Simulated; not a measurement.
**MoCl3: one cell, many SCF starts**

Wanted: the lowest electronic state of MoCl3 in this cell. One SCF may end in a higher state, so several starts are tried. We look at MoCl3: the deposited crystal structure (space group C2/m), with 8 atoms per cell. Source: COD entry 5910110, which need not be the ambient phase.

Computed with an electronic-structure code (DFT PBE, PAW, plane waves, scalar-relativistic, unless a step's input says otherwise).

## 1. The starting structure

Symmetry: C2/m, No. 12, monoclinic system. The conventional cell has a = 6.092 Å, b = 9.745 Å, c = 6.301 Å, α = 90.00°, β = 108.13°, γ = 90.00°. Around Mo (site symmetry 2) lie 6 Cl at 2.40 to 2.53 Å and 1 Mo at 2.76 Å. Cl (site symmetry 1) is surrounded by 2 Mo at 2.44 to 2.53 Å. Cl (site symmetry m) has 2 Mo at 2.40 Å as nearest neighbours.

Coordinates:

```cif
data_structure
_symmetry_space_group_name_H-M 'C2/m'
_symmetry_Int_Tables_number 12
_cell_length_a 6.0920
_cell_length_b 9.7450
_cell_length_c 6.3012
_cell_angle_alpha 90.000
_cell_angle_beta 108.132
_cell_angle_gamma 90.000
_cell_volume 355.51
loop_
_atom_site_label
_atom_site_type_symbol
_atom_site_symmetry_multiplicity
_atom_site_Wyckoff_symbol
_atom_site_fract_x
_atom_site_fract_y
_atom_site_fract_z
_atom_site_occupancy
Mo1 Mo 4 g 0.50000 0.35830 0.00000 1
Cl1 Cl 8 j 0.72100 0.83000 0.22300 1
Cl2 Cl 4 i 0.26600 0.00000 0.27400 1
```

Labels such as Cl8 number the atoms in the order of the input file.

The first starts: parallel moments, plain SCF; opposed moments +-, plain SCF; no spin polarisation; spin on, no moments given (the program may seed its own), plain SCF. Further starts follow from what these give.

A plain SCF has the search for lower states switched off and ends at the first converged state. Ends within 0.2 meV/atom and 0.1 μB count as one state.

The total moment includes the space between the atomic spheres.

## 2. Parallel moments, plain SCF

Contents of input.yaml:

```yaml
crystal:
  lattice:
    - [3.046, -4.8725, 0.0]
    - [3.046, 4.8725, 0.0]
    - [-1.96094, 0.0, 5.98832]
  atoms:
    - { symbol: Mo, position: [0.1417, 0.8583, 0.0], spin: 2.0 }
    - { symbol: Mo, position: [0.8583, 0.1417, 0.0], spin: 2.0 }
    - { symbol: Cl, position: [0.891, 0.551, 0.223] }
    - { symbol: Cl, position: [0.449, 0.109, 0.777] }
    - { symbol: Cl, position: [0.109, 0.449, 0.777] }
    - { symbol: Cl, position: [0.551, 0.891, 0.223] }
    - { symbol: Cl, position: [0.266, 0.266, 0.274] }
    - { symbol: Cl, position: [0.734, 0.734, 0.726] }
magnetization:
  spin_polarized: true
hamiltonian:
  xc: pbe
  pseudopotentials: { kind: paw }
basis:
  ecutwfc: 420
kpoints:
  mp_grid: { grid: [5, 5, 4] }
scf:
  occupations: { method: fermi_dirac, width: 0.1 }
  lower_state_search: "off"
output:
  forces: true
  stress: true
```

Standard output, shortened:

```text
[...]
Pseudopotentials: kind: paw
Pseudopotential: Mo, paw, valence charge 14, recommended cutoff 420 eV (normal), Mo.paw
Pseudopotential: Cl, paw, valence charge 7, recommended cutoff 420 eV (normal), Cl.paw
Functional definition: PBE
[...]
Crystal: 8 atoms, lattice volume = 177.753 Å³
Basis set: ecut = 420 eV, 3495 PW (Γ), exchange–correlation on 80×80×90 points (8 copies of the dense FFT grid, shifted against one another)
Bands: 45, of which v1, the nominal top of the filled ones, is band 35 counted from 1 (34 counted from 0)
Symmetry: 4 space group operations
Space group: C2/m (ITA 12), of the structure as read, at distance tolerance 5.6e-5 Å
Magnetic group: BNS 12.58 (UNI 65), of the structure as read, at distance tolerance 5.6e-5 Å
k-points: 33 of 100
[...]
Starting moments: Σ|m| = 4 μB on 2 of 8 sites
[...]
SCF iter   1: F=—  HF=-16395.697248 eV  |F-HF|=—  |Δ(HF+E_count)|=         —  Δρ=3.88e-2 (↑3.88e-2 ↓3.20e-2)  dr2=3.20e0  dr2_m=1.48e0  M=2.168 μB ∫|m|=2.478 μB  β_m=0.30  ethr=3.10e-3  ⟨swp⟩=7.7  Hψ=12408  notcnv=0
[...]
spin=Collinear: Kerker preconditioning applied to the charge; magnetization (m = ρ↑ − ρ↓) channel mixes plain (no charge-response kernel on spin).
[...]
spin-set hold released at iteration 7 (site moments contracting): the magnetisation degrees of freedom join the quasi-Newton model from the next iteration; the mixer history was flushed
[...]
SCF iter  15: F=-16395.534233 eV  HF=-16395.534233 eV  |F-HF|=1.20e-9  |Δ(HF+E_count)|=   9.39e-9  Δρ=5.48e-7 (↑5.48e-7 ↓4.92e-7)  dr2=2.38e-9  dr2_m=9.14e-11  M=1.979 μB ∫|m|=2.116 μB  ethr=5.34e-11  ⟨swp⟩=2.0  Hψ=9270  notcnv=0
[...]
SCF converged after 15 iterations
Magnetization: 1.9790 μB (35.9895 up, 34.0105 down)
Absolute magnetization: 2.1144 μB (∫|ρ↑−ρ↓|, with the PAW one-centre terms)
Spin contamination: 0.0130 ħ² per cell (⟨S²⟩ above its minimum at these occupations)
[...]
Free energy (F): -16395.534233 eV
[...]
E sigma→0 (E₀):  -16395.500893 eV
Entropy (-TS):   -0.066681 eV (-8.335 meV/atom)
Fermi energy:    6.926747 eV
[...]
--- Forces (eV/Å), atoms counted from 1 ---
  atom   1  Mo     0.00000000     1.54066375     0.00000000
  atom   2  Mo     0.00000000    -1.54066375     0.00000000
  atom   3  Cl     0.80355407     0.18029584    -0.14568374
  atom   4  Cl    -0.80355407     0.18029584     0.14568374
  atom   5  Cl    -0.80355407    -0.18029584     0.14568374
  atom   6  Cl     0.80355407    -0.18029584    -0.14568374
  atom   7  Cl    -0.42856234     0.00000000    -0.24659448
  atom   8  Cl     0.42856234     0.00000000     0.24659448
[...]
--- Stress (GPa, compression-positive) ---
       -1.391963       0.000000       2.686809
        0.000000      -0.369856       0.000000
        2.686808       0.000000       0.997609
  P = ⅓ Tr σ = -0.2547 GPa (-2.547 kbar)
```

Wall time 24 s (2 threads of an Arm CPU, shared host); peak memory 0.66 GiB.

Result: ferromagnetic, site moments Mo1 0.66, Mo2 0.66 μB, total 1.98 μB per cell, a gap of 0.30 eV on the k-mesh.

## 3. Opposed moments +-, plain SCF

Edit input.yaml of step 2 so:

```diff
@@ -7,3 +7,3 @@
     - { symbol: Mo, position: [0.1417, 0.8583, 0.0], spin: 2.0 }
-    - { symbol: Mo, position: [0.8583, 0.1417, 0.0], spin: 2.0 }
+    - { symbol: Mo, position: [0.8583, 0.1417, 0.0], spin: -2.0 }
     - { symbol: Cl, position: [0.891, 0.551, 0.223] }
```

Standard output:

```text
[... 12 lines as in an earlier run ...]
Symmetry: 2 space group operations
Space group: C2 (ITA 5), of the structure as read, at distance tolerance 5.6e-5 Å
Magnetic group: BNS 12.61 (UNI 68), of the structure as read, at distance tolerance 5.6e-5 Å
k-points: 33 of 100 (time reversal used)
[... 6 lines as in an earlier run ...]
Starting moments: Σ|m| = 4 μB on 2 of 8 sites
Starting magnetic order: antiferromagnet; an inversion exchanges its spin sublattices: spin-degenerate at every k-point
[... 2 lines as in an earlier run ...]
SCF iter   1: F=—  HF=-16396.095057 eV  |F-HF|=—  |Δ(HF+E_count)|=         —  Δρ=3.12e-2 (↑3.12e-2 ↓3.12e-2)  dr2=3.00e0  dr2_m=1.02e0  M=0.000 μB ∫|m|=3.302 μB  β_m=0.30  ethr=3.10e-3  ⟨swp⟩=7.7  Hψ=12525  notcnv=0
preconditioner: auto → Resta (q_TF=auto, 2.336 Å⁻¹)  ε∞=5.4  [insulator: Δε(μ)=0.769 eV  Ē_g=9.752 eV  σ=0.100 eV  W_gap=0.96  n_scr=38 (ndim 8)  ℏωp=20.5 eV  f_vac=0.033  D(μ)=0.37/eV (n_scr^D=0)  ε∞_Penn≈5.4]
spin=Collinear: Resta preconditioning applied to the charge; magnetization (m = ρ↑ − ρ↓) channel mixes plain (no charge-response kernel on spin).
SCF iter   2: F=—  HF=-16395.887737 eV  |F-HF|=—  |Δ(HF+E_count)|=   2.07e-1  Δρ=2.22e-2 (↑2.22e-2 ↓2.22e-2)  dr2=1.46e0  dr2_m=5.21e-1  M=0.000 μB ∫|m|=3.383 μB  β_m=0.30  ethr=3.10e-3  ⟨swp⟩=2.0  Hψ=3866  notcnv=0
SCF iter   3: F=—  HF=-16395.658536 eV  |F-HF|=—  |Δ(HF+E_count)|=   2.29e-1  Δρ=1.28e-2 (↑1.28e-2 ↓1.28e-2)  dr2=6.34e-2  dr2_m=2.46e-1  M=0.000 μB ∫|m|=3.519 μB  β_m=0.30  ethr=2.09e-3  ⟨swp⟩=3.1  Hψ=5281  notcnv=0
SCF iter   4: F=—  HF=-16395.735399 eV  |F-HF|=—  |Δ(HF+E_count)|=   7.69e-2  Δρ=9.14e-3 (↑9.14e-3 ↓9.14e-3)  dr2=1.52e-2  dr2_m=1.33e-1  M=0.000 μB ∫|m|=3.552 μB  β_m=1.00  ethr=9.05e-5  ⟨swp⟩=2.0  Hψ=5649  notcnv=0
SCF iter   5: F=—  HF=-16395.844657 eV  |F-HF|=—  |Δ(HF+E_count)|=   1.09e-1  Δρ=1.82e-3 (↑1.82e-3 ↓1.81e-3)  dr2=3.13e-3  dr2_m=4.70e-3  M=0.000 μB ∫|m|=3.705 μB  β_m=1.00  ethr=2.17e-5  ⟨swp⟩=2.0  Hψ=5918  notcnv=0
SCF iter   6: F=—  HF=-16395.851628 eV  |F-HF|=—  |Δ(HF+E_count)|=   6.97e-3  Δρ=7.79e-4 (↑7.77e-4 ↓7.79e-4)  dr2=1.14e-3  dr2_m=7.83e-4  M=-0.000 μB ∫|m|=3.776 μB  β_m=1.00  ethr=4.47e-6  ⟨swp⟩=2.0  Hψ=5372  notcnv=0
SCF iter   7: F=—  HF=-16395.852422 eV  |F-HF|=—  |Δ(HF+E_count)|=   7.94e-4  Δρ=3.88e-4 (↑3.88e-4 ↓3.87e-4)  dr2=4.53e-4  dr2_m=1.20e-4  M=0.000 μB ∫|m|=3.803 μB  β_m=1.00  ethr=1.63e-6  ⟨swp⟩=2.0  Hψ=4964  notcnv=0
SCF iter   8: F=—  HF=-16395.853333 eV  |F-HF|=—  |Δ(HF+E_count)|=   9.11e-4  Δρ=1.22e-4 (↑1.22e-4 ↓1.22e-4)  dr2=4.05e-5  dr2_m=1.28e-5  M=-0.000 μB ∫|m|=3.812 μB  β_m=0.30  ethr=6.47e-7  ⟨swp⟩=2.0  Hψ=5208  notcnv=0
Mixer restart at iter 8: flushing history
spin-set hold released at iteration 8 (site moments contracting): the magnetisation degrees of freedom join the quasi-Newton model from the next iteration; the mixer history was flushed
SCF iter   9: F=—  HF=-16395.853664 eV  |F-HF|=—  |Δ(HF+E_count)|=   3.31e-4  Δρ=9.03e-5 (↑9.03e-5 ↓9.02e-5)  dr2=1.47e-5  dr2_m=8.07e-6  M=-0.000 μB ∫|m|=3.811 μB  β_m=0.65  ethr=5.78e-8  ⟨swp⟩=2.0  Hψ=5280  notcnv=0
SCF iter  10: F=—  HF=-16395.853984 eV  |F-HF|=—  |Δ(HF+E_count)|=   3.20e-4  Δρ=3.90e-5 (↑3.90e-5 ↓3.81e-5)  dr2=7.40e-6  dr2_m=1.62e-6  M=-0.000 μB ∫|m|=3.809 μB  β_m=0.63  ethr=2.11e-8  ⟨swp⟩=2.0  Hψ=5412  notcnv=0
SCF iter  11: F=—  HF=-16395.853979 eV  |F-HF|=—  |Δ(HF+E_count)|=   5.33e-6  Δρ=2.22e-5 (↑2.13e-5 ↓2.22e-5)  dr2=7.95e-7  dr2_m=6.78e-7  M=0.000 μB ∫|m|=3.809 μB  β_m=0.81  ethr=1.06e-8  ⟨swp⟩=3.0  Hψ=5400  notcnv=0
SCF iter  12: F=—  HF=-16395.853981 eV  |F-HF|=—  |Δ(HF+E_count)|=   1.91e-6  Δρ=1.15e-5 (↑1.15e-5 ↓7.19e-6)  dr2=5.80e-7  dr2_m=9.21e-8  M=-0.000 μB ∫|m|=3.808 μB  β_m=0.91  ethr=1.14e-9  ⟨swp⟩=2.0  Hψ=5150  notcnv=0
SCF iter  13: F=—  HF=-16395.853981 eV  |F-HF|=—  |Δ(HF+E_count)|=   6.11e-7  Δρ=1.48e-5 (↑1.11e-5 ↓1.48e-5)  dr2=2.90e-6  dr2_m=1.43e-8  M=0.000 μB ∫|m|=3.808 μB  β_m=0.62  ethr=8.28e-10  ⟨swp⟩=2.0  Hψ=5183  notcnv=0  recentre
iter 14 did not close the SCF: its close was put off for a magnetic moment that had not settled (scf_convergence_deferred on its scf_iter line)
SCF iter  14: F=-16395.853981 eV  HF=-16395.853981 eV  |F-HF|=6.92e-9  |Δ(HF+E_count)|=   2.61e-7  Δρ=2.98e-6 (↑2.98e-6 ↓1.56e-6)  dr2=4.14e-8  dr2_m=5.23e-9  M=-0.000 μB ∫|m|=3.808 μB  β_m=0.81  ethr=1.43e-10  ⟨swp⟩=2.0  Hψ=10654  notcnv=0
SCF iter  15: F=-16395.853981 eV  HF=-16395.853981 eV  |F-HF|=9.50e-10  |Δ(HF+E_count)|=   3.57e-8  Δρ=5.26e-7 (↑5.26e-7 ↓3.73e-7)  dr2=1.21e-9  dr2_m=2.15e-10  M=-0.000 μB ∫|m|=3.808 μB  ethr=5.92e-11  ⟨swp⟩=2.0  Hψ=9546  notcnv=0
SCF 1 converged in 15 iterations: F = -16395.853981 eV  dr2 = 1.21e-9
SCF converged after 15 iterations
Magnetization: -0.0000 μB (35.0000 up, 35.0000 down)
Absolute magnetization: 3.8045 μB (∫|ρ↑−ρ↓|, with the PAW one-centre terms)
Spin contamination: 1.5453 ħ² per cell (⟨S²⟩ above its minimum at these occupations)
Per-site moments (μB) at R_I (Å): [(1.2584078308194642, 0.9910549865521822), (-1.258408331034825, 0.9910549865521822), (0.01201093943247398, 1.008459433963821), (0.012010939432473939, 1.0084594339638209), (-0.012010959175919869, 1.0084594339638209), (-0.012010959175919983, 1.008459433963821), (-3.440901292367103e-8, 0.9910549865521822), (-3.4409012848271446e-8, 0.9910549865521823)]
Free energy (F): -16395.853981 eV
Harris-Foulkes:  -16395.853981 eV  (|F-HF|=9.50e-10)
Internal energy: -16395.851034 eV  (E = F + TS)
E sigma→0 (E₀):  -16395.852507 eV
Entropy (-TS):   -0.002947 eV (-0.368 meV/atom)
Fermi energy:    6.994236 eV
--- Per-component energies (eV) ---
  E_band       = -548.378890
  E_kinetic    = 1845.005349
  E_local      = -5051.760903  (includes V_loc(G=0)·N_el)
  E_nonlocal   = 458.893135
  E_hartree    = 1826.975315
  E_xc         = -1006.365126
  E_vxc        = -1185.680116  (∫ρ·V_xc dr)
  E_paw        = -10358.311623  (= ΣΔE_a)
  E_vpaw       = -268.787110  (= ΣTr[D̂ρ^β])
  E_aug_tail   = 0.000634  (compensation charges beyond the density's cutoff)
  E_ewald      = -4110.287816
  E_smearing   = -0.002947  (= −TS)
  E_closure    = -0.000000  (closes the sum)
  Σ components = -16395.853981   (vs F -16395.853981, Δ=0.00e0)
--- Forces (eV/Å), atoms counted from 1 ---
  atom   1  Mo     0.00000000     0.60592057     0.00000000
  atom   2  Mo     0.00000000    -0.60591046     0.00000000
  atom   3  Cl     0.75904013     0.20013670    -0.04580280
  atom   4  Cl    -0.75904013     0.20013670     0.04580280
  atom   5  Cl    -0.75904406    -0.20014028     0.04580264
  atom   6  Cl     0.75904406    -0.20014028    -0.04580264
  atom   7  Cl    -0.56298719     0.00000161    -0.43318901
  atom   8  Cl     0.56298719     0.00000161     0.43318901
  max |Σ_I F_I| component: 6.17e-6 eV/Å
--- Stress (GPa, compression-positive) ---
       -1.436166       0.000000       2.080602
        0.000000       2.056765       0.000000
        2.080602       0.000000       0.943066
  P = ⅓ Tr σ = 0.5212 GPa (5.212 kbar)
```

Wall time 42 s (2 threads of an Arm CPU, shared host); peak memory 0.65 GiB.

End: antiferromagnetic (magnetic neighbours of Mo2 with a moment over 0.3 of its own that point the other way: 1 of 1 at 2.76 Å, 2 of 2 at 3.71 Å), site moments Mo1 1.26, Mo2 -1.26 μB, total 0.00 μB per cell, a gap of 1.29 eV on the k-mesh. Against step 2, the lowest until now, it is 40.0 meV/atom lower.

## 4. No spin polarisation

Edit input.yaml of step 3 so:

```diff
@@ -6,4 +6,4 @@
   atoms:
-    - { symbol: Mo, position: [0.1417, 0.8583, 0.0], spin: 2.0 }
-    - { symbol: Mo, position: [0.8583, 0.1417, 0.0], spin: -2.0 }
+    - { symbol: Mo, position: [0.1417, 0.8583, 0.0] }
+    - { symbol: Mo, position: [0.8583, 0.1417, 0.0] }
     - { symbol: Cl, position: [0.891, 0.551, 0.223] }
@@ -14,4 +14,2 @@
     - { symbol: Cl, position: [0.734, 0.734, 0.726] }
-magnetization:
-  spin_polarized: true
 hamiltonian:
```

Standard output, shortened:

```text
[... 11 lines as in an earlier run ...]
Bands: 43, of which v1, the nominal top of the filled ones, is band 35 counted from 1 (34 counted from 0)
[... 8 lines as in an earlier run ...]
[...]
[... 2 lines as in an earlier run ...]
SCF iter   1: F=—  HF=-16395.415516 eV  |F-HF|=—  |Δ(HF+E_count)|=         —  Δρ=3.74e-3  dr2=1.47e-2  ethr=1.77e-3  ⟨swp⟩=6.9  Hψ=5764  notcnv=0
[...]
SCF iter   7: F=-16395.419215 eV  HF=-16395.419215 eV  |F-HF|=5.11e-8  |Δ(HF+E_count)|=   1.47e-8  Δρ=5.90e-6  dr2=7.64e-8  ethr=1.43e-10  ⟨swp⟩=3.0  Hψ=5580  notcnv=0
[...]
SCF converged after 7 iterations
Free energy (F): -16395.419215 eV
[...]
E sigma→0 (E₀):  -16395.345676 eV
Entropy (-TS):   -0.147078 eV (-18.385 meV/atom)
Fermi energy:    6.927188 eV
[...]
--- Forces (eV/Å), atoms counted from 1 ---
  atom   1  Mo     0.00000000     1.59373126     0.00000000
  atom   2  Mo     0.00000000    -1.59373126     0.00000000
  atom   3  Cl     0.76502600     0.15595904    -0.09151988
  atom   4  Cl    -0.76502600     0.15595904     0.09151988
  atom   5  Cl    -0.76502600    -0.15595904     0.09151988
  atom   6  Cl     0.76502600    -0.15595904    -0.09151988
  atom   7  Cl    -0.73260403     0.00000000    -0.70988177
  atom   8  Cl     0.73260403     0.00000000     0.70988177
[...]
--- Stress (GPa, compression-positive) ---
       -2.634275       0.000000       1.635989
        0.000000      -1.062958       0.000000
        1.635989       0.000000      -0.199273
  P = ⅓ Tr σ = -1.2988 GPa (-12.988 kbar)
```

Wall time 6.9 s (2 threads of an Arm CPU, shared host); peak memory 0.53 GiB.

The state reached is non-magnetic (no spin polarisation), a gap of 0.04 eV on the k-mesh. It lies 54.3 meV/atom above the lowest state so far (step 3).

## 5. Spin on, no moments given (the program may seed its own), plain SCF

Edit input.yaml of step 4 so:

```diff
@@ -27 +27,3 @@
   stress: true
+magnetization:
+  spin_polarized: true
```

Standard output, shortened:

```text
band count auto-derived: 47 (N_el = 70.0; filled up to band 35; 43 by the electrons, moments and atoms)
[... 11 lines as in an earlier run ...]
Bands: 47, of which v1, the nominal top of the filled ones, is band 35 counted from 1 (34 counted from 0)
[... 8 lines as in an earlier run ...]
[...]
[... 2 lines as in an earlier run ...]
SCF iter   1: F=—  HF=-16397.416103 eV  |F-HF|=—  |Δ(HF+E_count)|=         —  Δρ=2.32e-2 (↑2.32e-2 ↓2.32e-2)  dr2=1.10e1  dr2_m=0.00e0  M=0.000 μB ∫|m|=0.000 μB  β_m=0.30  ethr=3.10e-3  ⟨swp⟩=7.8  Hψ=6743  notcnv=0  defer=19
[...]
[... 1 line as in an earlier run ...]
[...]
SCF iter  17: F=-16395.534233 eV  HF=-16395.534233 eV  |F-HF|=2.47e-10  |Δ(HF+E_count)|=   1.84e-8  Δρ=2.96e-7 (↑2.96e-7 ↓2.46e-7)  dr2=7.03e-10  dr2_m=4.84e-11  M=1.979 μB ∫|m|=2.116 μB  ethr=1.65e-11  ⟨swp⟩=1.0  Hψ=8820  notcnv=0
[...]
SCF converged after 17 iterations
Magnetization: 1.9790 μB (35.9895 up, 34.0105 down)
Absolute magnetization: 2.1144 μB (∫|ρ↑−ρ↓|, with the PAW one-centre terms)
Spin contamination: 0.0130 ħ² per cell (⟨S²⟩ above its minimum at these occupations)
[...]
Free energy (F): -16395.534233 eV
[...]
E sigma→0 (E₀):  -16395.500893 eV
Entropy (-TS):   -0.066681 eV (-8.335 meV/atom)
Fermi energy:    6.926754 eV
[... 30 lines left out: energy terms, forces, stress ...]
```

It took 25 s on 2 threads of an Arm CPU, shared host; peak memory 0.68 GiB.

Nothing new: the 17 iterations lead to the state found in step 2 (ferromagnetic).

## 6. Parallel moments scaled by 0.03, plain SCF

Edit input.yaml of step 5 so:

```diff
@@ -6,4 +6,4 @@
   atoms:
-    - { symbol: Mo, position: [0.1417, 0.8583, 0.0] }
-    - { symbol: Mo, position: [0.8583, 0.1417, 0.0] }
+    - { symbol: Mo, position: [0.1417, 0.8583, 0.0], spin: 0.06 }
+    - { symbol: Mo, position: [0.8583, 0.1417, 0.0], spin: 0.06 }
     - { symbol: Cl, position: [0.891, 0.551, 0.223] }
@@ -14,2 +14,4 @@
     - { symbol: Cl, position: [0.734, 0.734, 0.726] }
+magnetization:
+  spin_polarized: true
 hamiltonian:
@@ -27,3 +29 @@
   stress: true
-magnetization:
-  spin_polarized: true
```

Standard output, shortened:

```text
[... 11 lines as in an earlier run ...]
Bands: 44, of which v1, the nominal top of the filled ones, is band 35 counted from 1 (34 counted from 0)
[... 10 lines as in an earlier run ...]
Starting moments: Σ|m| = 0.12 μB on 2 of 8 sites
[... 2 lines as in an earlier run ...]
SCF iter   1: F=—  HF=-16396.305092 eV  |F-HF|=—  |Δ(HF+E_count)|=         —  Δρ=1.92e-2 (↑1.92e-2 ↓1.87e-2)  dr2=3.24e0  dr2_m=1.57e-3  M=0.051 μB ∫|m|=0.063 μB  β_m=0.30  ethr=3.10e-3  ⟨swp⟩=7.1  Hψ=11885  notcnv=0
[...]
[... 1 line as in an earlier run ...]
[...]
spin-set hold released at iteration 24 (site moments' squared step at or under half its running peak, from the soft ceiling on): the magnetisation degrees of freedom join the quasi-Newton model from the next iteration; the mixer history was flushed
[...]
SCF iter  31: F=-16395.534233 eV  HF=-16395.534233 eV  |F-HF|=7.79e-9  |Δ(HF+E_count)|=   2.30e-7  Δρ=1.19e-6 (↑1.15e-6 ↓1.19e-6)  dr2=1.87e-8  dr2_m=5.55e-10  M=1.979 μB ∫|m|=2.116 μB  ethr=1.43e-10  ⟨swp⟩=2.0  Hψ=10168  notcnv=0
[...]
SCF converged after 31 iterations
Magnetization: 1.9789 μB (35.9895 up, 34.0105 down)
Absolute magnetization: 2.1143 μB (∫|ρ↑−ρ↓|, with the PAW one-centre terms)
Spin contamination: 0.0130 ħ² per cell (⟨S²⟩ above its minimum at these occupations)
[...]
Free energy (F): -16395.534233 eV
[...]
E sigma→0 (E₀):  -16395.500891 eV
Entropy (-TS):   -0.066684 eV (-8.335 meV/atom)
Fermi energy:    6.926731 eV
[... 30 lines left out: energy terms, forces, stress ...]
```

Wall time 50 s (2 threads of an Arm CPU, shared host); peak memory 0.66 GiB.

The run ends in the same state as step 2 (ferromagnetic); it took 31 iterations.

## 7. Moments +- scaled by 0.65, plain SCF

Edit input.yaml of step 6 so:

```diff
@@ -6,4 +6,4 @@
   atoms:
-    - { symbol: Mo, position: [0.1417, 0.8583, 0.0], spin: 0.06 }
-    - { symbol: Mo, position: [0.8583, 0.1417, 0.0], spin: 0.06 }
+    - { symbol: Mo, position: [0.1417, 0.8583, 0.0], spin: 1.3 }
+    - { symbol: Mo, position: [0.8583, 0.1417, 0.0], spin: -1.3 }
     - { symbol: Cl, position: [0.891, 0.551, 0.223] }
```

Standard output, shortened:

```text
[... 22 lines as in an earlier run ...]
Starting moments: Σ|m| = 2.6 μB on 2 of 8 sites
Starting magnetic order: antiferromagnet; an inversion exchanges its spin sublattices: spin-degenerate at every k-point
[... 2 lines as in an earlier run ...]
SCF iter   1: F=—  HF=-16396.257411 eV  |F-HF|=—  |Δ(HF+E_count)|=         —  Δρ=2.45e-2 (↑2.45e-2 ↓2.45e-2)  dr2=3.11e0  dr2_m=4.01e-1  M=0.000 μB ∫|m|=2.479 μB  β_m=0.30  ethr=3.10e-3  ⟨swp⟩=7.7  Hψ=12522  notcnv=0
[...]
[... 1 line as in an earlier run ...]
[...]
spin-set hold released at iteration 7 (site moments contracting): the magnetisation degrees of freedom join the quasi-Newton model from the next iteration; the mixer history was flushed
[...]
SCF iter  14: F=-16395.853981 eV  HF=-16395.853981 eV  |F-HF|=8.06e-9  |Δ(HF+E_count)|=   2.83e-8  Δρ=1.69e-6 (↑1.69e-6 ↓1.67e-6)  dr2=3.15e-9  dr2_m=3.88e-9  M=-0.000 μB ∫|m|=3.808 μB  ethr=9.65e-11  ⟨swp⟩=2.0  Hψ=10215  notcnv=0
[...]
SCF converged after 14 iterations
Magnetization: -0.0000 μB (35.0000 up, 35.0000 down)
Absolute magnetization: 3.8044 μB (∫|ρ↑−ρ↓|, with the PAW one-centre terms)
Spin contamination: 1.5452 ħ² per cell (⟨S²⟩ above its minimum at these occupations)
[...]
Free energy (F): -16395.853981 eV
[...]
E sigma→0 (E₀):  -16395.852507 eV
Entropy (-TS):   -0.002947 eV (-0.368 meV/atom)
Fermi energy:    6.994250 eV
[... 30 lines left out: energy terms, forces, stress ...]
```

Run time: 39 s. Hardware: 2 threads of an Arm CPU, shared host; peak memory 0.65 GiB.

Nothing new: the 14 iterations lead to the state found in step 3 (antiferromagnetic).

(Continued in part 2 of 2.)
